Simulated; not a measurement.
YSb: the effect of functional

Crystal: YSb.

```
Sb Y
1.0
     0.00000    3.05317    3.05317
     3.05317    0.00000    3.05317
     3.05317    3.05317    0.00000
Sb Y
1 1
Cartesian
  0.0000 0.0000 0.0000
  3.0532 3.0532 3.0532
```

The cell isn't the ideal one: volume scaled by 0.96.

Alike in all runs:

| Property | Result |
| --- | --- |
| Program | unnamed code |
| Task | single point |
| Potentials or basis | built-in PAW |
| k mesh | 8 × 8 × 8 |
| Occupations | fermi-dirac, width 0.05 eV |
| Spin | no spin polarisation |

| functional | cutoff | pressure (GPa) |
| --- | --- | --- |
| LDA | 420 eV (not typed: the program's choice for these potentials) | ? |
| PBEsol | 420 eV (not typed: the program's choice for these potentials) | 0.4 |
| r2SCAN | 500 eV (not typed: the program's choice for these potentials) | 3.5 |

Task: What does the run with functional LDA give?

Result: Pressure -1.5 GPa.

Caveats: the PAW data sets come from PBE, with cores solved anew for the run's functional, which leaves a small shift of forces and pressure.

Timing: 3 timed runs behind this (inputs of 2 atoms) took 0.61 to 2.8 s of wall time each, on 1 to 2 threads of Intel Xeon 6975P-C (Granite Rapids) or Intel Xeon at 2.3 GHz. The hosts were shared, and the program was a development build.
